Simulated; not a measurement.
**CsGeCl3: one input, then a changed one**

The cell is the one relaxed in the Materials Project (mp-22988), not relaxed further here; entries there can be hypothetical.

First run: DFT, r2SCAN, all-electron LAPW, scalar-relativistic.

Command: `dft run input.yaml --threads 2 --pin off --max-ram 6144MiB --backend cpu --events-out ev --progress --plain --runs-dir out` The run took about 44 s on 2 threads of a shared machine.

```yaml
crystal:
  lattice:
    - [3.8468163907, 2.2209604787, 3.1783005336]
    - [-3.8468163907, 2.2209604787, 3.1783005336]
    - [0.0, -4.4419209574, 3.1783005336]
  atoms:
    - { symbol: Cs, position: [0.99840335, 0.99840335, 0.99840335] }
    - { symbol: Ge, position: [0.51553315, 0.51553315, 0.51553315] }
    - { symbol: Cl, position: [0.49671267, 0.49671267, 0.94863817] }
    - { symbol: Cl, position: [0.49671267, 0.94863817, 0.49671267] }
    - { symbol: Cl, position: [0.94863817, 0.49671267, 0.49671267] }
kpoints:
  mp_grid: { grid: [4, 4, 4] }
  band_path:
    path:
      - [0.0, 0.0, 0.0]
      - [0.5, 0.5, 0.5]
      - [0.5077962409, 0.4922037591, 0.5]
      - [0.5, -0.4922037591, 0.4922037591]
      - [0.5, 0.0, 0.0]
      - [0.0, 0.0, 0.0]
      - [0.4961018796, -0.4961018796, 0.0]
      - [0.5038981204, 0.0, 0.4961018796]
      - [0.5, 0.0, 0.5]
    npoints: 14
scf:
  occupations: { method: fermi_dirac, width: 0.03 }
hamiltonian:
  xc: r2scan
  pseudopotentials: { kind: all_electron, lapw: { basis_error: 0.001 } }
output:
  forces: true
  stress: true
  eigenvalues: true
  fatbands: true
  populations: true
  dos: { projected: true, de: 0.2, e_range: [-14, 8] }
```

Result: converged; pressure 0.04 GPa; largest force 0.014 eV/Å; gap on the k mesh 2.41 eV; 9 SCF iterations.

No spin–orbit coupling, which matters for the heavy atoms here.

A second input differs as follows:

```diff
@@ -25,5 +25,5 @@
     npoints: 14
 scf:
-  occupations: { method: fermi_dirac, width: 0.03 }
+  max_iter: 100
 hamiltonian:
   xc: r2scan
@@ -33,6 +33,4 @@
   stress: true
   eigenvalues: true
-  fatbands: true
   populations: true
-  dos: { projected: true, de: 0.2, e_range: [-14, 8] }
```

Question: What is wrong with it, and what does the program do?

Answer: The fault is no occupation method. The run refused before any iteration. The log ends:
```
Error: YAML parse error: `scf.occupations.method` is required: fixed only where the cell keeps a band gap throughout the run, explicit beside scf.occupations.values (under evaluate: without them), else a smearing such as fermi_dirac (scf.occupations.width is optional; its entry in the input reference gives the default)
```
